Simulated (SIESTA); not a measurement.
# SiO2: equation of state with LDA

SiO2:

```
Si O
1.0
     3.97557    2.29530    2.61654
    -3.97557    2.29530    2.61654
     0.00000   -4.59060    2.61654
Si O
3 6
Cartesian
  -0.8574 -1.4851 3.9248
  -0.8574 1.4851 3.9248
  1.7148 0.0000 3.9248
  -1.3237 2.2953 2.6165
  2.6496 -0.0013 2.6165
  -1.3259 -2.2940 2.6165
  0.7574 1.3118 3.9248
  0.7574 -1.3118 3.9248
  -1.5148 0.0000 3.9248
```

The cell comes from a database or a generator and needn't be the stable form of this composition.

```
Program             : SIESTA 5.4.2
Task                : equation of state
Functional          : LDA
Potentials or basis : PseudoDojo 0.4 standard (LDA files)
Basis               : DZP (energy shift 0.003 Ry)
Grid cutoff         : 800 Ry
Energy shift        : 0.003 Ry
k mesh              : 4 × 4 × 4
Occupations         : fermi-dirac, width 0.05 eV
Spin                : no spin polarisation
```

| Item | Value |
| --- | --- |
| Equilibrium volume | 15.91 Å³/atom |
| Bulk modulus at fixed shape and positions | 145 GPa |
| Pressure derivative of the bulk modulus | 4.0 |

Energy against volume, from the lowest point:
| volume (Å³/atom) | energy (meV/atom) |
| --- | --- |
| 14.962 | 28.52 |
| 15.281 | 12.21 |
| 15.599 | 2.92 |
| 15.918 | 0.00 |
| 16.236 | 2.84 |
| 16.554 | 10.87 |
| 16.873 | 23.63 |

All runs of the series together: 10 min on 1 thread of Arm Neoverse V1, on a shared host.

Caveat: the cell was scaled at fixed shape and fractional positions, which overstates the stiffness of a crystal with free parameters, most of all of layers and chains; the basis of atomic orbitals isn't converged, which shifts pressures, moduli and gaps.
